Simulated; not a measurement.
# CaH$_{2}$ at several levels of theory

One geometry, relaxed with PBE, and single points on it; plane waves with PAW potentials, scalar-relativistic unless the row names spin-orbit coupling. No spin polarisation. Meshes are on the primitive cell of 6 atoms. Gaps are the least over mesh and band path; pressure is positive in compression. Smearing is Gaussian, 0.02 eV.

```yaml
crystal:
  lattice:
    - [1.90450, -3.30245, 0.00000]
    - [1.90450, 3.30245, 0.00000]
    - [0.00000, 0.00000, 5.34343]
  atoms:
    - { symbol: Ca, position: [0.16642, 0.83358, 0.75000] }
    - { symbol: Ca, position: [0.83358, 0.16642, 0.25000] }
    - { symbol: H, position: [0.83325, 0.16675, 0.75000] }
    - { symbol: H, position: [0.16675, 0.83325, 0.25000] }
    - { symbol: H, position: [0.50000, 0.50000, 0.50000] }
    - { symbol: H, position: [0.50000, 0.50000, 0.00000] }
```

```json
{"level": "PBE", "cutoff (eV)": "420", "k mesh": "8×8×6", "gap (eV)": "0.66", "pressure (GPa)": "0.0", "rough cost with bands (core-min)": "0.6"}
```

Task: What do r2SCAN, LDA give on the same cell?

Result:
```json
{"level": "r2SCAN", "cutoff (eV)": "500", "k mesh": "8×8×6", "gap (eV)": "1.12", "pressure (GPa)": "-0.5", "rough cost with bands (core-min)": "1.1"}
{"level": "LDA", "cutoff (eV)": "420", "k mesh": "8×8×6", "gap (eV)": "0.26", "pressure (GPa)": "-4.2", "rough cost with bands (core-min)": "0.6"}
```